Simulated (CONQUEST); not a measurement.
# C (Fd-3m) in CONQUEST: a series of runs

The runs below take C through single point, with PBE.

Program: CONQUEST 1.3. These are calculated values, not measurements. Logs are shortened: lines on timing, memory, paths and dates and some standing lists are left out, and cuts for length are marked.

**Experimental background.**

From “Fermi level pinning by defects can explain the large reported carbon 1s binding energy variations in diamond”, 2019, arxiv:1902.02958, for a bulk crystal of C: band gap 5.5 eV.

The runs below are set against these values where they give the same quantity.

**1. Starting point**

Symmetry: Fd-3m, No. 227, cubic system. Conventional cell: a = 3.567 Å, b = 3.567 Å, c = 3.567 Å, α = 90.00°, β = 90.00°, γ = 90.00°. C (site symmetry -43m) is surrounded by 4 C at 1.54 Å.

This isn't the form of C at room conditions, which is graphite.

**2. Single point, PBE**

Conquest_input reads:

```
IO.Title C
IO.Coordinates coords.dat
IO.FractionalAtomicCoords T
IO.Iprint 2
IO.Iprint_init 1
General.NumberOfSpecies 1
General.PseudopotentialType hamann
AtomMove.TypeOfRun static
AtomMove.FullStress T
Grid.GridCutoff 120
DM.SolutionMethod diagon
Diag.MPMesh T
Diag.GammaCentred T
Diag.MPMeshX 13
Diag.MPMeshY 13
Diag.MPMeshZ 9
Diag.kT 0.00183747
minE.SCTolerance 1e-6
SC.MaxIters 100
IO.AtomChargeOutput T
%block ChemicalSpeciesLabel
1 12.010 C
%endblock
```

coords.dat reads:

```
    4.7660140857     0.0000000000     0.0000000000
    0.0000000000     4.7660140857     0.0000000000
    0.0000000000     0.0000000000     6.7401617577
4
  0.0000000000   0.5000000000   0.2500000000 1 T T T
  0.5000000000   0.0000000000   0.7500000000 1 T T T
  0.0000000000   0.0000000000   0.5000000000 1 T T T
  0.5000000000   0.5000000000   0.0000000000 1 T T T
```

Potentials or basis: PseudoDojo NC PBE, SZP, grid cutoff 120 Ha.

Started as:

```console
Conquest
```

The log of the run:

```text
Simulation cell dimensions:     4.7660 a0 x     4.7660 a0 x     6.7402 a0

      Atomic coordinates (a0)
         Atom         X         Y         Z  Species
            1    0.0000    2.3830    1.6850        1
            2    2.3830    0.0000    5.0551        1
            3    0.0000    0.0000    3.3701        1
            4    2.3830    2.3830    0.0000        1

         Monkhorst-Pack mesh:  13 x  13 x   9 gamma-centred
        This calculation includes non-local pseudopotentials,
         with a maximum core radius of      6.24713685

    Job title: C
    Job to be run: static calculation

[... 5 lines left out ...]
      Using Fermi-Dirac smearing

    Integration grid size:     24 x   24 x   36

    Integration grid spacing:  0.199 a0 x 0.199 a0 x 0.187 a0

    Number of species:  1
    --------------------------------------------------------
    |   #  mass (au)  Charge (e)  SF Rad (a0)  NSF  Label  |
    --------------------------------------------------------
    |   1     12.010       4.000        6.553    9  C      |
    --------------------------------------------------------
          SCF tolerance:                 0.00000100
          SCF iterations:               100

    The functional used will be GGA PBE96

           radial cut-off to be used is taken to be max PAO cut-off radius for this species:    6.247137

           greatest ang. mom. for making density from PAOs:  2
    Minimum blocs/proc is      324. Maximum blocs/proc is      324
    set_atom_dens: In set_atomic_density, electrons :      16.000000000000
 matrix_size & matrix_size_padH =           36          36

    Screened ion int: energy:     -14.956057250964 Ha

    new_SC_potl: Starting.  Tolerance:  0.10000E-05

    PulayMixSC: Starting Pulay mixing, A_up =  0.500 A_dn =  0.500
    PulayMixSC: Spin non-polarised calculation.
          Harris-Foulkes Energy            :       -23.989794316173857 Ha
          (TS=0 as O(N) or entropic contribution is negligible)
          DFT Total Energy                 :       -23.976912880685582 Ha
          Total number of electrons        :        16.000000000000192
    PulayMixSC: Pulay iteration     1 residual:              0.73863E-02
          Harris-Foulkes Energy            :       -23.980385029163408 Ha
          (TS=0 as O(N) or entropic contribution is negligible)
          DFT Total Energy                 :       -23.978134968772984 Ha
          Total number of electrons        :        15.999997104090511
    PulayMixSC: Pulay iteration     2 residual:              0.34693E-02
          Harris-Foulkes Energy            :       -23.978405386884255 Ha
          (TS=0 as O(N) or entropic contribution is negligible)
          DFT Total Energy                 :       -23.978400134038090 Ha
          Total number of electrons        :        15.999994776631437
    PulayMixSC: Pulay iteration     3 residual:              0.16888E-03
          Harris-Foulkes Energy            :       -23.978400897340865 Ha
          (TS=0 as O(N) or entropic contribution is negligible)
          DFT Total Energy                 :       -23.978400816922203 Ha
          Total number of electrons        :        15.999994915408477
    PulayMixSC: Pulay iteration     4 residual:              0.12310E-04
          Harris-Foulkes Energy            :       -23.978400825350118 Ha
          (TS=0 as O(N) or entropic contribution is negligible)
          DFT Total Energy                 :       -23.978400825354491 Ha
          Total number of electrons        :        15.999994932843848
    PulayMixSC: Pulay iteration     5 residual:              0.26606E-06
    PulayMixSC: Reached SCF tolerance of  0.26606E-06 after      5 iterations
      | Number of electrons      =        15.999995
      |* band energy as 2Tr[K.H] =        -9.492128738374658 Ha
      |  screened ion-ion energy =       -14.956057250963903 Ha
      |  Ha correction           =        -0.367104515681295 Ha
      |  XC correction           =         0.836890314564551 Ha
      |* Harris-Foulkes energy   =       -23.978400825350118 Ha
      |* DFT total energy        =       -23.978400825354491 Ha
      |  estimated accuracy      =         0.000000000004373 Ha

    force: Forces on atoms (Ha/a0)
    force:  Atom   X              Y              Z
    force:     1  -0.0000000000  -0.0000000000   0.0000000000
    force:     2   0.0000000000  -0.0000000000   0.0000000000
    force:     3   0.0000000000   0.0000000000   0.0000000000
    force:     4   0.0000000000  -0.0000000000  -0.0000000000

    force: Maximum force :        0.00000000(Ha/a0) on atom         2 in z direction
    force: Force Residual:        0.00000000 Ha/a0
    force: Total stress:        -18.41864446     0.00000000     0.00000000 GPa
                             0.00000000   -18.41864446    -0.00000000
                             0.00000000    -0.00000000   -18.70986216
    force: Average pressure:     18.51571703 GPa

    force: Finished force
    get_E_and_F: Change in energy during last step of electronic optimisation:  0.71991E-07

    BIBLIOGRAPHY: Please consider citing the following references in the conquest.bib file

    CONQUEST:         Bowler2002pt, Miyazaki2004, Nakata2020
    Basis:            Bowler2019
    DM:               Bowler:2006xr
    Pseudopotentials: Hamann2013, Bowler2019
    XC functional:    Perdew1996
```

It took 2.2 min on 1 thread of Intel Xeon Platinum 8259CL at 2.50GHz (Skylake/Cascade Lake), shared host; peak memory 0.28 GiB.

What came out:

```
Free energy            : -652.4855 eV
Pressure               : 18.5 GPa
Band gap on the k mesh : 4.55 eV
```

Caveat: the atomic basis is small; so large a pressure means that the cell lies far from this level's equilibrium, or that cutoff or potentials fall short; an odd mesh through Γ misses points on the zone boundary, where band edges often lie; the basis of atomic orbitals isn't converged, which shifts pressures, moduli and gaps; the run breaks the cell's symmetry a little.

**3. Single point, PBE**

Conquest_input, as its differences from that of step 2:

```diff
@@ -13,5 +13,5 @@
 Diag.GammaCentred T
-Diag.MPMeshX 13
-Diag.MPMeshY 13
-Diag.MPMeshZ 9
+Diag.MPMeshX 8
+Diag.MPMeshY 8
+Diag.MPMeshZ 6
 Diag.kT 0.00183747
```

coords.dat is that of step 2.

Potentials or basis: PseudoDojo NC PBE, DZP, grid cutoff 120 Ha.

Started as:

```console
Conquest
```

It took 52 s on 1 thread of AMD EPYC 9R45 (Zen 5), shared host; peak memory 0.4 GiB.

Results (log left out):

| Item | Value |
| --- | --- |
| Free energy | -654.6099 eV |
| Pressure | 7.7 GPa |
| Band gap on the k mesh | 4.28 eV |

Levels at points of the mesh, in eV from the valence-band top:
```tsv
k point	band 5	band 6	band 7	band 8	band 9	band 10	band 11	band 12
(0.00, 0.00, 0.00)	-6.32	0.00	0.00	0.00	4.92	4.92	5.75	5.75
(0.00, 0.00, 0.50)	-4.15	-4.15	-4.15	-4.15	4.61	4.61	11.04	11.04
(0.00, 0.50, 0.00)	-7.62	-7.62	-3.03	-3.03	8.20	8.20	10.25	10.25
(0.00, 0.50, 0.50)	-2.82	-2.82	-2.82	-2.82	8.65	8.65	8.65	8.65
(0.50, 0.00, 0.00)	-7.62	-7.62	-3.03	-3.03	8.20	8.20	10.25	10.25
(0.50, 0.00, 0.50)	-2.82	-2.82	-2.82	-2.82	8.65	8.65	8.65	8.65
(0.50, 0.50, 0.00)	-6.33	-6.33	-6.33	-6.33	4.92	4.92	4.92	4.92
(0.50, 0.50, 0.50)	-8.35	-8.35	-8.35	-8.35	10.98	10.98	10.98	10.98
```

Caveat: the box holds several primitive cells, so bands are folded and the points are those of the box's own zone; the basis of atomic orbitals isn't converged, which shifts pressures, moduli and gaps; the run breaks the cell's symmetry a little.

**4. Single point, PBE**

Conquest_input is that of step 3.

coords.dat is that of step 3.

Potentials or basis: PseudoDojo NC PBE, DZ, grid cutoff 120 Ha.

Started as:

```console
Conquest
```

Wall time 22 s (1 thread of AMD EPYC 9R45 (Zen 5), shared host); peak memory 0.25 GiB.

The run converged. Its results:

```
Free energy            : -653.7048 eV
Pressure               : 13.5 GPa
Band gap on the k mesh : 5.23 eV
```

Caveat: the atomic basis is small; the basis of atomic orbitals isn't converged, which shifts pressures, moduli and gaps; the run breaks the cell's symmetry a little.

**5. Summary**

```csv
potentials or basis,k mesh,gap on the mesh (eV),pressure (GPa)
"PseudoDojo NC PBE, SZP, grid cutoff 120 Ha",13 × 13 × 9,4.55,18.5
"PseudoDojo NC PBE, DZP, grid cutoff 120 Ha",8 × 8 × 6,4.28,7.7
"PseudoDojo NC PBE, DZ, grid cutoff 120 Ha",8 × 8 × 6,5.23,13.5
```

Alike in all rows: task single point; level PBE; no spin polarisation; cell as given; smearing fermi-dirac 0.05 eV.

Caveats: the basis of atomic orbitals isn't converged, which shifts pressures, moduli and gaps; the run breaks the cell's symmetry a little; the atomic basis is small (some runs); so large a pressure means that the cell lies far from this level's equilibrium, or that cutoff or potentials fall short (some runs); an odd mesh through Γ misses points on the zone boundary, where band edges often lie (some runs); the box holds several primitive cells, so bands are folded and the points are those of the box's own zone (some runs).

Total energies depend on the potentials used, so only differences within one code and one set of settings carry meaning.

**6. How close it comes**

Step 2. The gap isn't set beside the measured one, since this odd mesh misses points on the zone boundary.

Step 3. A measured gap of C is 5.5 eV (quoted in “Fermi level pinning by defects can explain the large reported carbon 1s binding energy variations in diamond”, 2019, arxiv:1902.02958); the calculated 4.28 eV misses it by -1.22 eV. 2 values of this kind are on record in papers (5.47 to 5.5 eV); this one was drawn at random among those near their median. The value is that of PBE in an atomic basis (PseudoDojo NC PBE, DZP, grid cutoff 120 Ha), whose error adds to the functional's, on a finite k mesh, which can miss the band edges, without temperature or zero-point motion. Semilocal functionals fall short of measured gaps as a rule.
